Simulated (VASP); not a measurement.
A calculation with VASP 6.6.1 of Mn3ZnN (native input, structure from a POSCAR):

Contents of INCAR:

```
PREC = Accurate
ENCUT = 500
EDIFF = 1E-6
ISMEAR = 0
SIGMA = 0.02
LREAL = False
LASPH = True
NELM = 120
ALGO = Normal
ISIF = 2
LWAVE = False
LCHARG = False
ISPIN = 2
MAGMOM = 0 4 4 4 0
LORBIT = 11
LMAXMIX = 4
GGA = PE
```

The input KPOINTS:

```
Automatic mesh
0
Gamma
  7 7 7
```

The input POSCAR:

```
Mn3ZnN
3.902
    1.000000000000      0.000000000000      0.000000000000
    0.000000000000      1.000000000000      0.000000000000
    0.000000000000      0.000000000000      1.000000000000
Zn Mn N
1 3 1
Direct
    0.0000000000      0.0000000000      0.0000000000
    0.5000000000      0.5000000000      0.0000000000
    0.5000000000      0.0000000000      0.5000000000
    0.0000000000      0.5000000000      0.5000000000
    0.5000000000      0.5000000000      0.5000000000
```

Potentials or basis: VASP PAW PBE potentials, release 64 (Zn, Mn, N).

Launch:

```console
$ cat potpaw_PBE.64/Zn/POTCAR potpaw_PBE.64/Mn/POTCAR potpaw_PBE.64/N/POTCAR > POTCAR
$ mpirun -np 1 vasp_std > vasp.out
```

Problem. Write the same calculation in another form: ASE script, structure from a POSCAR.

Solution. As run:

The input run.py:

```python
from ase.calculators.vasp import Vasp
from ase.dft.bandgap import bandgap
from ase.io import read

atoms = read('POSCAR')
atoms.set_initial_magnetic_moments([0.0, 4.0, 4.0, 4.0, 0.0])
calc = Vasp(
    directory='calc',
    xc='pbe',
    pp='PBE',
    setups='minimal',
    prec='Accurate',
    encut=500,
    ediff=1e-06,
    ismear=0,
    sigma=0.02,
    lreal=False,
    lasph=True,
    nelm=120,
    algo='Normal',
    isif=2,
    lwave=False,
    lcharg=False,
    ispin=2,
    lorbit=11,
    lmaxmix=4,
    kpts=[7, 7, 7],
    gamma=True,
    nbands=31,
)
atoms.calc = calc

print('energy (eV):', atoms.get_potential_energy())
print('free energy (eV):', atoms.get_potential_energy(force_consistent=True))
print('forces (eV/A):')
print(atoms.get_forces())
print('stress (eV/A^3, Voigt):', atoms.get_stress())
print('Fermi level (eV):', calc.get_fermi_level())
print('moment (muB):', atoms.get_magnetic_moment())
print('site moments (muB):', atoms.get_magnetic_moments())
gap, top, bottom = bandgap(calc)
print('band gap (eV):', gap, 'from (spin, k, band)', top, 'to', bottom)
```

The input POSCAR:

```
Mn3ZnN
1.0
    3.9020000000      0.0000000000      0.0000000000
    0.0000000000      3.9020000000      0.0000000000
    0.0000000000      0.0000000000      3.9020000000
Zn Mn N
1 3 1
Direct
    0.0000000000      0.0000000000      0.0000000000
    0.5000000000      0.5000000000      0.0000000000
    0.5000000000      0.0000000000      0.5000000000
    0.0000000000      0.5000000000      0.5000000000
    0.5000000000      0.5000000000      0.5000000000
```

Potentials or basis: VASP PAW PBE potentials, release 64 (Zn, Mn, N).

The run is started by

```console
$ python run.py
```

Both were run:

|  | native input, structure from a POSCAR | ASE script, structure from a POSCAR |
| --- | --- | --- |
| Pressure | -3.2 GPa | -3.2 GPa |
| Band gap on the k mesh | none (metal or under the smearing width) | none (metal or under the smearing width) |
| Net moment | 7.93 μB per cell | 7.93 μB per cell |
| Site moments | Zn -0.10; Mn +2.67; N -0.10 μB | Zn -0.10; Mn +2.67; N -0.10 μB |
| Valence electrons inside the program's atomic spheres | Zn 10.82; Mn 5.79; N 3.76 | Zn 10.82; Mn 5.79; N 3.76 |

Keys that steer only the numerical path or the files written may differ.

Caveat: only a ferromagnetic start was run, and an antiferromagnetic order may lie lower in energy.

Of two timed runs behind this (PBE single point; inputs of 5 atoms), the shorter took 49 s of wall time and the longer 56 s, on one MPI rank of Intel Xeon Platinum 8488C (Sapphire Rapids). The hosts were shared, so the times are rough.
